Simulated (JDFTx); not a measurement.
# CsCaF3 (Pm-3m) in JDFTx: settings compared

The runs below take CsCaF3 through relaxation of cell and atoms, with PBEsol, r2SCAN.

Everything below comes from runs of JDFTx 1.7.0 (patched build). Logs are shortened: lines on timing, memory, paths and dates and some standing lists are left out, and cuts for length are marked. The log counts tension as positive stress, the text compression.

## (1) The structure

It takes space group Pm-3m (No. 221, cubic). The conventional cell has a = 4.521 Å, b = 4.521 Å, c = 4.521 Å, α = 90.00°, β = 90.00°, γ = 90.00°. Around Cs (site symmetry m-3m) lie 12 F at 3.20 Å. Ca (site symmetry m-3m) is surrounded by 6 F at 2.26 Å. F (site symmetry 4/mmm) has 2 Ca at 2.26 Å as nearest neighbours.

The cell comes from a database or a generator and needn't be the stable form of this composition.

## (2) Relaxation of cell and atoms, PBEsol

Contents of CsCaF3.in:

```
include CsCaF3.lattice
coords-type Lattice
include CsCaF3.ionpos

ion-species pseudo/Cs.upf
ion-species pseudo/Ca.upf
ion-species pseudo/F.upf
elec-cutoff 42 336
elec-ex-corr gga-PBEsol
kpoint-folding 5 5 5
elec-smearing Fermi 0.0018374661
elec-n-bands 27
electronic-SCF nIterations 100 energyDiffThreshold 1e-09
electronic-minimize nIterations 30 energyDiffThreshold 1e-7
forces-output-coords Cartesian
lattice-minimize nIterations 40 energyDiffThreshold 1e-6

dump-name run.$VAR
dump End Ecomponents EigStats BandEigs Kpoints Forces Stress
```

Contents of CsCaF3.lattice:

```
lattice \
    8.5425655846     0.0000000000     0.0000000000 \
    0.0000000000     8.5425655846     0.0000000000 \
    0.0000000000     0.0000000000     8.5425655846
```

Contents of CsCaF3.ionpos:

```
ion Cs     0.0000000000     0.0000000000     0.0000000000 1
ion Ca     0.5000000000     0.5000000000     0.5000000000 1
ion F      0.5000000000     0.5000000000     0.0000000000 1
ion F      0.5000000000     0.0000000000     0.5000000000 1
ion F      0.0000000000     0.5000000000     0.5000000000 1
```

Potentials or basis: PseudoDojo-SR-PBEsol-0.4.1-standard with smoothed tails.

On the command line:

```sh
$ jdftx -c 2 -i CsCaF3.in -o CsCaF3.out
```

Log:

```text
*************** JDFTx 1.7.0 (patched build) ***************

Input parsed successfully to the following command list (including defaults):
[... the input with its defaults ...]

---------- Setting up symmetries ----------

Found 48 point-group symmetries of the bravais lattice
Found 48 space-group symmetries with basis
Applied RMS atom displacement 0 bohrs to make symmetries exact.

---------- Initializing the Grid ----------
R =
[      8.54257            0            0  ]
[            0      8.54257            0  ]
[            0            0      8.54257  ]
unit cell volume = 623.397
G =
[   0.735515          0          0  ]
[          0   0.735515          0  ]
[          0          0   0.735515  ]
Minimum fftbox size, Smin = [  72  72  72  ]
Chosen fftbox size, S = [  72  72  72  ]

---------- Initializing tighter grid for wavefunction operations ----------
R =
[      8.54257            0            0  ]
[            0      8.54257            0  ]
[            0            0      8.54257  ]
unit cell volume = 623.397
G =
[   0.735515          0          0  ]
[          0   0.735515          0  ]
[          0          0   0.735515  ]
Minimum fftbox size, Smin = [  52  52  52  ]
Chosen fftbox size, S = [  54  54  54  ]

---------- Exchange Correlation functional ----------
Initalized PBEsol GGA exchange.
Initalized PBEsol GGA correlation.

---------- Setting up pseudopotentials ----------
Width of ionic core gaussian charges (only for fluid interactions / plotting) set to 0

Reading pseudopotential file 'pseudo/Cs.upf':
  'Cs' pseudopotential, 'PBESOL' functional
  Generated using ONCVPSP code by D. R. Hamann
  9 valence electrons, 3 orbitals, 8 projectors, 1001 radial grid points, with lMax = 3
    5S    l: 0   occupation:  2.0   eigenvalue: -0.984456
    5P    l: 1   occupation:  6.0   eigenvalue: -0.497784
    6S    l: 0   occupation:  1.0   eigenvalue: -0.076577
  WARNING: large normalization error in atomic orbital 2s (integral: 0.963582).
  Core radius for overlap checks: 2.04 bohrs.

Reading pseudopotential file 'pseudo/Ca.upf':
  'Ca' pseudopotential, 'PBESOL' functional
  Generated using ONCVPSP code by D. R. Hamann
  10 valence electrons, 3 orbitals, 6 projectors, 1001 radial grid points, with lMax = 2
    3S    l: 0   occupation:  2.0   eigenvalue: -1.725673
    3P    l: 1   occupation:  6.0   eigenvalue: -1.027123
    4S    l: 0   occupation:  2.0   eigenvalue: -0.138355
  Core radius for overlap checks: 1.78 bohrs.

Reading pseudopotential file 'pseudo/F.upf':
  'F' pseudopotential, 'PBESOL' functional
  Generated using ONCVPSP code by D. R. Hamann
  7 valence electrons, 2 orbitals, 5 projectors, 832 radial grid points, with lMax = 2
    2S    l: 0   occupation:  2.0   eigenvalue: -1.092210
    2P    l: 1   occupation:  5.0   eigenvalue: -0.406148
  Core radius for overlap checks: 1.56 bohrs.

Initialized 3 species with 5 total atoms.

Folded 1 k-points by 5x5x5 to 125 k-points.

---------- Setting up k-points, bands, fillings ----------
Reduced to 10 k-points under symmetry.
Computing the number of bands and number of electrons
Calculating initial fillings.
nElectrons:  40.000000   nBands: 27   nStates: 10

----- Setting up reduced wavefunction bases (one per k-point) -----
average nbasis = 8105.512 , ideal nbasis = 8104.625

---------- Setting up ewald sum ----------
Optimum gaussian width for ewald sums = 2.606174 bohr.
Real space sum over 729 unit cells with max indices [  4  4  4  ]
Reciprocal space sum over 2197 terms with max indices [  6  6  6  ]

---------- Allocating electronic variables ----------
Initializing wave functions:  linear combination of atomic orbitals
Note: number of bands (27) exceeds available atomic orbitals (22)
Cs pseudo-atom occupations:   s ( 2 1 )  p ( 6 )
Ca pseudo-atom occupations:   s ( 2 2 )  p ( 6 )
F pseudo-atom occupations:   s ( 2 )  p ( 5 )
	FillingsUpdate:  mu: +0.378839348  nElectrons: 40.000000
LCAOMinimize: Iter:   0  F: -129.2642408015435649  |grad|_K:  7.048e-03  alpha:  1.000e+00
	FillingsUpdate:  mu: +0.286080759  nElectrons: 40.000000
LCAOMinimize: Iter:   1  F: -129.4057005222535679  |grad|_K:  1.515e-03  alpha:  5.292e-01  linmin: -3.320e-01  cgtest:  7.559e-01
LCAOMinimize: Encountered beta<0, resetting CG.
[... 10 lines of inner loops ...]
LCAOMinimize: Iter:   5  F: -129.4105572350771922  |grad|_K:  3.271e-07  alpha:  9.521e-01  linmin:  3.349e-03  cgtest: -2.869e-02
	FillingsUpdate:  mu: +0.261718958  nElectrons: 40.000000
LCAOMinimize: Iter:   6  F: -129.4105572354313836  |grad|_K:  3.731e-08  alpha:  9.094e-01  linmin:  2.817e-03  cgtest: -9.617e-03
LCAOMinimize: Converged (|Delta F|<1.000000e-06 for 2 iters).

--------- Lattice Minimization ---------

-------- Electronic minimization -----------
Will mix electronic density at each iteration.
	FillingsUpdate:  mu: +0.261718958  nElectrons: 40.000000
	FillingsUpdate:  mu: +0.250675643  nElectrons: 40.000000
SCF: Cycle:  0   F: -129.394328868529954   dF: +1.623e-02   |Residual|: 5.374e-01   |deigs|: 1.544e-01
	FillingsUpdate:  mu: +0.140646542  nElectrons: 40.000000
SCF: Cycle:  1   F: -129.647782589682095   dF: -2.535e-01   |Residual|: 6.508e-02   |deigs|: 6.567e-02
	FillingsUpdate:  mu: +0.149438521  nElectrons: 40.000000
SCF: Cycle:  2   F: -129.651369474356613   dF: -3.587e-03   |Residual|: 2.821e-02   |deigs|: 9.218e-03
	FillingsUpdate:  mu: +0.153798584  nElectrons: 40.000000
SCF: Cycle:  3   F: -129.652033654128616   dF: -6.642e-04   |Residual|: 1.390e-02   |deigs|: 6.407e-03
	FillingsUpdate:  mu: +0.151743336  nElectrons: 40.000000
SCF: Cycle:  4   F: -129.652306071206112   dF: -2.724e-04   |Residual|: 5.110e-03   |deigs|: 2.752e-03
	FillingsUpdate:  mu: +0.151375238  nElectrons: 40.000000
SCF: Cycle:  5   F: -129.652347659485883   dF: -4.159e-05   |Residual|: 3.193e-03   |deigs|: 1.369e-03
	FillingsUpdate:  mu: +0.151925446  nElectrons: 40.000000
SCF: Cycle:  6   F: -129.652363549183121   dF: -1.589e-05   |Residual|: 1.090e-03   |deigs|: 6.018e-04
	FillingsUpdate:  mu: +0.152204110  nElectrons: 40.000000
SCF: Cycle:  7   F: -129.652367795054317   dF: -4.246e-06   |Residual|: 6.971e-04   |deigs|: 5.223e-04
	FillingsUpdate:  mu: +0.152107941  nElectrons: 40.000000
SCF: Cycle:  8   F: -129.652370358331808   dF: -2.563e-06   |Residual|: 4.244e-04   |deigs|: 3.189e-04
[... 76 lines left out ...]
# Energy components:
   Eewald =      -88.1894361960469553
       EH =       38.3322264230250340
     Eloc =     -121.2947614401227696
      Enl =       -1.3110609625717893
      Exc =      -30.5199630858589650
 Exc_core =        6.4224896767419706
       KE =       66.9081303904397799
-------------------------------------
     Etot =     -129.6523751943936986
       TS =        0.0000000000000022
-------------------------------------
        F =     -129.6523751943936986

LatticeMinimize: Iter:   0  F: -129.652375194393699  |grad|_K:  4.717e-03

#--- Lowdin population analysis ---
# oxidation-state Cs +0.866
# oxidation-state Ca +1.745
# oxidation-state F -0.765 -0.765 -0.765

-------- Electronic minimization -----------
Will mix electronic density at each iteration.
	FillingsUpdate:  mu: +0.151976156  nElectrons: 40.000000
	FillingsUpdate:  mu: +0.152127095  nElectrons: 40.000000
SCF: Cycle:  0   F: -129.652396585100945   dF: -1.860e-06   |Residual|: 6.969e-04   |deigs|: 3.485e-05
	FillingsUpdate:  mu: +0.152265012  nElectrons: 40.000000
SCF: Cycle:  1   F: -129.652396951667242   dF: -3.666e-07   |Residual|: 1.064e-04   |deigs|: 9.079e-05
	FillingsUpdate:  mu: +0.152278173  nElectrons: 40.000000
SCF: Cycle:  2   F: -129.652396966760278   dF: -1.509e-08   |Residual|: 4.885e-05   |deigs|: 3.432e-05
	FillingsUpdate:  mu: +0.152266390  nElectrons: 40.000000
SCF: Cycle:  3   F: -129.652396969504991   dF: -2.745e-09   |Residual|: 1.121e-05   |deigs|: 3.110e-05
	FillingsUpdate:  mu: +0.152263483  nElectrons: 40.000000
SCF: Cycle:  4   F: -129.652396969938792   dF: -4.338e-10   |Residual|: 4.747e-06   |deigs|: 3.240e-05
	FillingsUpdate:  mu: +0.152265072  nElectrons: 40.000000
SCF: Cycle:  5   F: -129.652396970105144   dF: -1.664e-10   |Residual|: 6.497e-06   |deigs|: 3.247e-05
SCF: Converged (|Delta E|<1.000000e-09 for 2 iters).

Setting wave functions to eigenvectors of Hamiltonian
LatticeMinimize: 	Wolfe criterion not satisfied: alpha: 1  (E-E0)/|gdotd0|: -0.978563  gdotd/gdotd0: 0.954022 (taking cubic step)

-------- Electronic minimization -----------
Will mix electronic density at each iteration.
	FillingsUpdate:  mu: +0.152265072  nElectrons: 40.000000
	FillingsUpdate:  mu: +0.152568819  nElectrons: 40.000000
SCF: Cycle:  0   F: -129.652436080063751   dF: -7.452e-06   |Residual|: 1.454e-03   |deigs|: 6.461e-05
	FillingsUpdate:  mu: +0.152852301  nElectrons: 40.000000
SCF: Cycle:  1   F: -129.652437583072242   dF: -1.503e-06   |Residual|: 1.652e-04   |deigs|: 1.800e-04
	FillingsUpdate:  mu: +0.152862975  nElectrons: 40.000000
SCF: Cycle:  2   F: -129.652437628089103   dF: -4.502e-08   |Residual|: 6.207e-05   |deigs|: 3.295e-05
	FillingsUpdate:  mu: +0.152851711  nElectrons: 40.000000
SCF: Cycle:  3   F: -129.652437635477497   dF: -7.388e-09   |Residual|: 3.263e-05   |deigs|: 2.767e-05
	FillingsUpdate:  mu: +0.152843507  nElectrons: 40.000000
SCF: Cycle:  4   F: -129.652437637477362   dF: -2.000e-09   |Residual|: 9.178e-06   |deigs|: 2.718e-05
	FillingsUpdate:  mu: +0.152840012  nElectrons: 40.000000
SCF: Cycle:  5   F: -129.652437638010468   dF: -5.331e-10   |Residual|: 5.343e-06   |deigs|: 2.748e-05
	FillingsUpdate:  mu: +0.152840944  nElectrons: 40.000000
SCF: Cycle:  6   F: -129.652437638235483   dF: -2.250e-10   |Residual|: 2.930e-06   |deigs|: 3.238e-05
SCF: Converged (|Delta E|<1.000000e-09 for 2 iters).
[... 202 lines left out ...]
-------- Electronic minimization -----------
Will mix electronic density at each iteration.
	FillingsUpdate:  mu: +0.158578746  nElectrons: 40.000000
	FillingsUpdate:  mu: +0.158583321  nElectrons: 40.000000
SCF: Cycle:  0   F: -129.652626887125479   dF: -3.250e-09   |Residual|: 9.340e-06   |deigs|: 8.306e-06
	FillingsUpdate:  mu: +0.158585521  nElectrons: 40.000000
SCF: Cycle:  1   F: -129.652626887271254   dF: -1.458e-10   |Residual|: 2.215e-05   |deigs|: 7.945e-06
	FillingsUpdate:  mu: +0.158583317  nElectrons: 40.000000
SCF: Cycle:  2   F: -129.652626886807752   dF: +4.635e-10   |Residual|: 3.587e-05   |deigs|: 1.480e-05
	FillingsUpdate:  mu: +0.158588469  nElectrons: 40.000000
SCF: Cycle:  3   F: -129.652626887570875   dF: -7.631e-10   |Residual|: 1.231e-05   |deigs|: 1.071e-05
	FillingsUpdate:  mu: +0.158588528  nElectrons: 40.000000
SCF: Cycle:  4   F: -129.652626887625587   dF: -5.471e-11   |Residual|: 1.030e-05   |deigs|: 8.396e-06
SCF: Converged (|Delta E|<1.000000e-09 for 2 iters).

Setting wave functions to eigenvectors of Hamiltonian
LatticeMinimize: 	Wolfe criterion not satisfied: alpha: 1  (E-E0)/|gdotd0|: -0.918299  gdotd/gdotd0: 1.32437 (taking cubic step)

-------- Electronic minimization -----------
Will mix electronic density at each iteration.
	FillingsUpdate:  mu: +0.158588528  nElectrons: 40.000000
	FillingsUpdate:  mu: +0.158606221  nElectrons: 40.000000
SCF: Cycle:  0   F: -129.652626885785395   dF: -1.303e-08   |Residual|: 1.530e-05   |deigs|: 6.370e-06
	FillingsUpdate:  mu: +0.158609424  nElectrons: 40.000000
SCF: Cycle:  1   F: -129.652626886362327   dF: -5.769e-10   |Residual|: 2.104e-05   |deigs|: 6.708e-06
	FillingsUpdate:  mu: +0.158603134  nElectrons: 40.000000
[... 2 further cycles ...]
SCF: Cycle:  4   F: -129.652626886381512   dF: -1.760e-10   |Residual|: 1.952e-05   |deigs|: 6.988e-06
	FillingsUpdate:  mu: +0.158612165  nElectrons: 40.000000
SCF: Cycle:  5   F: -129.652626886606186   dF: -2.247e-10   |Residual|: 1.110e-05   |deigs|: 6.467e-06
SCF: Converged (|Delta E|<1.000000e-09 for 2 iters).

Setting wave functions to eigenvectors of Hamiltonian
# Lattice vectors:
R =
[      8.48159            0            0  ]
[            0      8.48159            0  ]
[            0            0      8.48159  ]
unit cell volume = 610.143
[... 25 lines left out ...]
# Energy components:
   Eewald =      -88.8234357178268681
       EH =       38.0120167195297256
     Eloc =     -120.3740026089136705
      Enl =       -1.3167686743389790
      Exc =      -30.5373683426295557
 Exc_core =        6.4224896273083782
       KE =       66.9644421102647556
-------------------------------------
     Etot =     -129.6526268866061855
       TS =        0.0000000000000023
-------------------------------------
        F =     -129.6526268866061855

LatticeMinimize: Iter:   4  F: -129.652626886606186  |grad|_K:  2.520e-06  alpha:  3.000e+00  linmin:  1.000e+00
LatticeMinimize: Converged (|Delta F|<1.000000e-06 for 2 iters).

#--- Lowdin population analysis ---
# oxidation-state Cs +0.868
# oxidation-state Ca +1.745
# oxidation-state F -0.764 -0.764 -0.764

Dumping 'run.eigStats' ...
	eMin: -1.196085 at state 0 ( [ +0.000000 +0.000000 +0.000000 ] spin 0 )
	HOMO: +0.101976 at state 0 ( [ +0.000000 +0.000000 +0.000000 ] spin 0 )
	mu  : +0.158612
	LUMO: +0.364761 at state 0 ( [ +0.000000 +0.000000 +0.000000 ] spin 0 )
	eMax: +0.548936 at state 9 ( [ +0.400000 +0.400000 +0.400000 ] spin 0 )
	HOMO-LUMO gap: +0.262785
	Optical gap  : +0.262785 at state 0 ( [ +0.000000 +0.000000 +0.000000 ] spin 0 )
Done!
[note: mu as printed may lie anywhere between the filled and the empty levels]
```

Wall time 3.9 min (2 threads of Arm Neoverse V2, shared host); peak memory 0.2 GiB.

Results:

```
Free energy                            : -3528.0277 eV
Relaxed volume                         : 18.08 Å³/atom
Relaxed cell                           : a = 4.488 Å, b = 4.488 Å, c = 4.488 Å, α = 90.00°, β = 90.00°, γ = 90.00°
Space group after relaxing (to 0.05 Å) : Pm-3m (No. 221)
Energy gained by relaxing              : 1.4 meV/atom
Ionic steps                            : 5
Pressure after relaxing                : 0.0 GPa
Band gap on the k mesh                 : 7.15 eV, direct
Loewdin charges                        : Cs +0.87; Ca +1.75; F -0.76 e
```

Step by step:
| step | energy change (eV) | largest force (eV/Å) | pressure (GPa) | volume (Å³) |
| --- | --- | --- | --- | --- |
| 1 | 0.0000 | 0.0000 | -1.10 | 92.38 |
| 2 | -0.0017 | 0.0000 | -0.96 | 92.11 |
| 3 | -0.0068 | 0.0000 | 0.01 | 90.41 |
| 4 | -0.0068 | 0.0000 | 0.00 | 90.42 |
| 5 | -0.0068 | 0.0000 | 0.00 | 90.41 |

Final structure:
```cif
data_structure
_symmetry_space_group_name_H-M 'P 1'
_symmetry_Int_Tables_number 1
_cell_length_a 4.4883
_cell_length_b 4.4883
_cell_length_c 4.4883
_cell_angle_alpha 90.000
_cell_angle_beta 90.000
_cell_angle_gamma 90.000
_cell_volume 90.41
loop_
_atom_site_label
_atom_site_type_symbol
_atom_site_fract_x
_atom_site_fract_y
_atom_site_fract_z
_atom_site_occupancy
Cs1 Cs 0.00000 0.00000 0.00000 1
Ca1 Ca 0.50000 0.50000 0.50000 1
F1 F 0.50000 0.50000 0.00000 1
F2 F 0.50000 0.00000 0.50000 1
F3 F 0.00000 0.50000 0.50000 1
```

Caveat: spin-orbit coupling is left out, which moves the levels of the heavy elements. PBEsol gaps usually lie below the measured ones, often by a third to a half.

## (3) Relaxation of cell and atoms, r2SCAN

Contents of CsCaF3.in:

```
lattice \
    4.5205310300     0.0000000000     0.0000000000 \
    0.0000000000     4.5205310300     0.0000000000 \
    0.0000000000     0.0000000000     4.5205310300
latt-scale 1.889726124626 1.889726124626 1.889726124626
coords-type Lattice
ion Cs     0.0000000000     0.0000000000     0.0000000000 1
ion Ca     0.5000000000     0.5000000000     0.5000000000 1
ion F      0.5000000000     0.5000000000     0.0000000000 1
ion F      0.5000000000     0.0000000000     0.5000000000 1
ion F      0.0000000000     0.5000000000     0.5000000000 1

ion-species pseudo/Cs.upf
ion-species pseudo/Ca.upf
ion-species pseudo/F.upf
elec-cutoff 50 400
elec-ex-corr mgga-x-r2scan mgga-c-r2scan
kpoint-folding 3 3 3
elec-smearing Fermi 0.0018374661
elec-n-bands 27
electronic-SCF nIterations 100 energyDiffThreshold 1e-09
electronic-minimize nIterations 30 energyDiffThreshold 1e-7
forces-output-coords Cartesian
lattice-minimize nIterations 40 energyDiffThreshold 1e-6

dump-name run.$VAR
dump End Ecomponents EigStats BandEigs Kpoints Forces Stress
```

Potentials or basis: SG15-PBE-1.2 with smoothed tails.

On the command line:

```sh
$ jdftx -c 2 -i CsCaF3.in -o CsCaF3.out
```

Run time: 7.7 min. Hardware: 2 threads of Arm Neoverse V2, shared host; peak memory 0.32 GiB.

Results (log left out):

```yaml
Free_energy: -3516.7000 eV
Relaxed_volume: 18.38 Å³/atom
Relaxed_cell: a = 4.513 Å, b = 4.513 Å, c = 4.513 Å, α = 90.00°, β = 90.00°, γ = 90.00°
Space_group_after_relaxing_to_0.05_Å: Pm-3m (No. 221)
Energy_gained_by_relaxing: 0.1 meV/atom
Ionic_steps: 5
Pressure_after_relaxing: 0.0 GPa
Band_gap_on_the_k_mesh: 8.03 eV, direct
```

The path:
```csv
step,energy change (eV),largest force (eV/Å),pressure (GPa),volume (Å³)
1,0.0000,0.0000,-0.29,92.38
2,-0.0001,0.0000,-0.25,92.31
3,-0.0004,0.0000,-0.01,91.90
4,-0.0004,0.0000,0.00,91.89
5,-0.0004,0.0000,0.00,91.89
```

Final structure:
```cif
data_structure
_symmetry_space_group_name_H-M 'P 1'
_symmetry_Int_Tables_number 1
_cell_length_a 4.5126
_cell_length_b 4.5126
_cell_length_c 4.5126
_cell_angle_alpha 90.000
_cell_angle_beta 90.000
_cell_angle_gamma 90.000
_cell_volume 91.89
loop_
_atom_site_label
_atom_site_type_symbol
_atom_site_fract_x
_atom_site_fract_y
_atom_site_fract_z
_atom_site_occupancy
Cs1 Cs 0.00000 0.00000 0.00000 1
Ca1 Ca 0.50000 0.50000 0.50000 1
F1 F 0.50000 0.50000 0.00000 1
F2 F 0.50000 0.00000 0.50000 1
F3 F 0.00000 0.50000 0.50000 1
```

Levels at points of the mesh, in eV from the valence-band top:
| k point | band 18 | band 19 | band 20 | band 21 | band 22 | band 23 |
| --- | --- | --- | --- | --- | --- | --- |
| (0.00, 0.00, 0.00) | 0.00 | 0.00 | 0.00 | 8.03 | 8.91 | 8.91 |

Caveat: the k mesh is coarse (spacing up to 0.46 Å⁻¹), so the values aren't converged; meta-GGA forces are noisy on this grid; the potentials were made for another functional, which shifts forces and pressure; spin-orbit coupling is left out, which moves the levels of the heavy elements.
